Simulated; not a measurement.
# PrMnNi₄, space group P-6m2: a conversion between chain and input file

Program: the DFT code, driven from Python.

Input file `input.yaml`:
```yaml
crystal:
  lattice:
    - [5.044649, 0.0, 0.0]
    - [-2.522324, 4.368794, 0.0]
    - [0.0, 0.0, 3.977867]
  atoms:
    - { symbol: Pr, position: [0.0, 0.0, 0.0], spin: 2.0 }
    - { symbol: Mn, position: [0.333333, 0.666667, 0.0], spin: -4.0 }
    - { symbol: Ni, position: [0.666667, 0.333333, 0.0], spin: 1.5 }
    - { symbol: Ni, position: [0.501606, 0.003211, 0.5], spin: -1.5 }
    - { symbol: Ni, position: [0.996789, 0.498394, 0.5], spin: 1.5 }
    - { symbol: Ni, position: [0.501606, 0.498394, 0.5], spin: -1.5 }
magnetization:
  spin_polarized: true
kpoints:
  mp_grid: { grid: [5, 5, 6] }
hamiltonian:
  xc: lda
scf:
  occupations: { method: gaussian, width: 0.05 }
basis:
  ecutwfc: "38 Ry"
output:
  forces: true
md:
  timestep: 1.0
  n_steps: 500
  ensemble: nvt_langevin
  temperature: 300.0
```

Script `prmnni4_convert.py`:
```python
import dft as az


def main() -> None:
    model = az.Calculation.from_yaml("input.yaml")
    print(model.to_python())


if __name__ == "__main__":
    main()
```

```console
$ python prmnni4_convert.py
(
    az.Lattice.of(((5.044649, 0.0, 0.0), (-2.522324, 4.368794, 0.0), (0.0, 0.0, 3.977867)))
    .atom("Pr", (0.0, 0.0, 0.0), moment=2.0)
    .atom("Mn", (0.333333, 0.666667, 0.0), moment=-4.0)
    .atom("Ni", (0.666667, 0.333333, 0.0), moment=1.5)
    .atom("Ni", (0.501606, 0.003211, 0.5), moment=-1.5)
    .atom("Ni", (0.996789, 0.498394, 0.5), moment=1.5)
    .atom("Ni", (0.501606, 0.498394, 0.5), moment=-1.5)
    .calculation()
    .basis(cutoff=517.016338673772)
    .kpoints(5, 5, 6)
    .functional("lda")
    .spin("collinear")
    .occupations(method="gaussian", width=0.05)
    .md(timestep=1.0, steps=500, ensemble="nvt_langevin", temperature=300.0)
    .forces()
)
```

The input is only written out: it wasn't run, and its settings aren't tested. The structure comes from a database and needn't be a stable phase.

The run behind this (6 atoms in its input) took 0.4 s on one thread of Arm Neoverse V1. The host was shared, so the time is rough. The program was a development build.
